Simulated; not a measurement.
Point defect: Co on a Zn site in ZnS

Theory: DFT PBE, scalar-relativistic, plane waves, PAW. Run with 420 eV cutoff, 2×2×2 k-mesh, shifted by half a step, Gaussian smearing of 0.01 eV, collinear spin.

Host crystal, relaxed:

```
Zn S
1.0
     3.84407    0.00000    0.00000
    -1.92203    3.32906    0.00000
     0.00000    0.00000    6.30464
Zn S
2 2
Cartesian
  0.0000 2.2194 0.0017
  1.9220 1.1097 3.1540
  0.0000 2.2194 2.3626
  1.9220 1.1097 5.5149
```

Supercell of 36 atoms, rows in host cell vectors: -2 -1 1; 1 -1 1; 1 2 1. Atoms relax at the host's cell from a start displaced at random by 0.05 Å near the defect, so other minima may exist. The cell is small, so energies carry finite-size errors of tenths of an eV. The host's Kohn–Sham gap is 2.08 eV. Atoms are taken from and returned to the elements' standard states. Charged cells are corrected for image charges with the computed static dielectric tensor (mean 9.2) and aligned with the host's potential at far atoms (alignment terms reach 0.07 eV). No band-filling term is added, and the Fermi level counts from the host's valence band top.

Defect: Co on a Zn site at (0.333, 0.667, 0.000) of the host cell.

Problem. What is the formation energy of the neutral defect?

Solution. 1.50 eV.

Problem. Does the neutral defect carry a moment, and how do its surroundings relax?

Solution. It changes the cell's moment by 3.00 μB. The nearest neighbours before are 4 S at 2.36 Å; after relaxation the atoms near the site are 3 S at 2.30 Å, 1 S at 2.31 Å; the largest move is 0.06 Å.

Problem. Charges +1, 0, -1 were computed. Which is stable where in the gap?

Solution. Among the charges computed the stable one is 0 at the valence band top, changing to -1 at 1.99 eV. In charge +1 the extra carrier would gain by moving to a band edge of the host, so it isn't bound in the gap. In charge +1 the cell has partly filled bands: a level of the defect may be part filled, the carrier may sit in the host's bands, or levels may cross between the k points, so transitions that involve it are doubtful. Levels between neighbouring charges: (+1/0) -0.08 eV, (0/-1) 1.99 eV.

Run times: 7 of the runs behind this (inputs of 2 to 36 atoms) needed 5.3 s to 2.4 min of wall time each (median 45 s), on 1 to 10 threads of various AMD EPYC and Intel Xeon processors (where recorded). Among them: PBE single point, 5.3 s on 4 threads; PBE relaxation (3 runs), 82 s to 2.4 min each on 4 threads. Launch command of the longest: `dft run input.yaml --threads 4 --pin off --max-ram 10240MiB --backend cpu --events-out ev --progress --plain --runs-dir out`. The times give a sense of scale, and aren't a controlled comparison. Some machines were shared, so the times are rough. The program was a development build.
